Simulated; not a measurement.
Input and command of a calculation (plane waves; scalar-relativistic PAW potentials unless the input names others):

```yaml
crystal:
  lattice:
    - [3.0616558954, 0.7654139738, 0.7654139738]
    - [0.7654139738, 3.0616558954, 0.7654139738]
    - [0.7654139738, 0.7654139738, 3.0616558954]
  atoms:
    - { symbol: Al, position: [0.0, 0.0, 0.0] }
    - { symbol: Ni, position: [0.5, 0.5, 0.5] }
basis:
  ecutwfc: "520 ev"
kpoints:
  mp_grid: { grid: [22, 22, 22] }
hamiltonian:
  xc: pbe
scf:
  occupations: { method: gaussian, width: 0.15 }
  max_iter: 80
output:
  forces: true
  eigenvalues: true
  stress: true
```

```bash
dft run input.yaml --threads 1 --pin off --max-ram 2560MiB --backend cpu --events-out ev --progress --plain --runs-dir out
```

Problem. Will this input run?

Solution. The program refuses it, because of a cutoff in the wrong unit (basis.ecutwfc: 420 → "520 ev"). With the sound run's settings it is accepted.

Abridged log:
```
Error: YAML parse error: error: line 10 column 12: unknown unit factor `ev` — a unit is read by its exact case: `eV` is a unit here, `ev` is not
  --> <input>:10:12
   |
 8 |     - { symbol: Ni, position: [0.5, 0.5, 0.5] }
 9 | basis:
10 |   ecutwfc: "520 ev"
   |            ^ unknown unit factor `ev` — a unit is read by its exact case: `eV` is a unit here, `ev` is not
11 | kpoints:
12 |   mp_grid: { grid: [22, 22, 22] }
   |
```